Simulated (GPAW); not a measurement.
# Ca3BiN in GPAW: convergence with k mesh

Ca3BiN:

```
Bi Ca N
1.0
     4.88840    0.00000    0.00000
     0.00000    4.88840    0.00000
     0.00000    0.00000    4.88840
Bi Ca N
1 3 1
Direct
  0.00000 0.00000 0.00000
  0.50000 0.50000 0.00000
  0.50000 0.00000 0.50000
  0.00000 0.50000 0.50000
  0.50000 0.50000 0.50000
```

```yaml
Program: GPAW 26.7.0
Task: convergence study
Functional: PBE
Potentials_or_basis: GPAW PAW data sets (gpaw-data 1.2.1)
Cutoff: 800 eV
Basis: pw
k_mesh: 2 × 2 × 2
Occupations: fermi-dirac, width 0.05 eV
Spin: no spin polarisation
```

These are the settings of the first run; the series varies k mesh, with any setting tied to it.

Hardware: 1 thread of Arm Neoverse V1 (shared host).

The values tried are 2 × 2 × 2, 3 × 3 × 3, 4 × 4 × 4, 5 × 5 × 5, 6 × 6 × 6, 7 × 7 × 7, loosest first. From which on does the gap on the mesh stay within 0.01 eV of the tightest run that finished?

From 3 × 3 × 3 on.

```csv
k mesh,"energy less the tightest run, at zero smearing (meV/atom)",pressure (GPa),gap on the mesh (eV),SCF cycles,CPU time (s),peak memory (GiB)
2 × 2 × 2,162.89,1.94,0.330,11,19,0.22
3 × 3 × 3,22.67,1.08,0.391,11,19,0.22
4 × 4 × 4,5.79,0.99,0.398,11,39,0.25
5 × 5 × 5,1.74,0.98,0.399,11,40,0.25
6 × 6 × 6,0.50,0.97,0.400,11,73,0.31
7 × 7 × 7,0.00,0.97,0.400,11,74,0.31
```

Against the tightest run, the energy stays within 1 meV/atom from 6 × 6 × 6 on; the pressure stays within 0.1 GPa from 4 × 4 × 4 on. Meshes of other sizes hit other points, so gaps and Fermi surfaces needn't settle smoothly. The tightest run that finished is the yardstick and may itself not be fully converged.

Caveat, for the tightest run too: spin-orbit coupling is left out, which as a rule narrows the gap of such compounds by several tenths of an eV; an odd mesh through Γ misses points on the zone boundary, where band edges often lie.
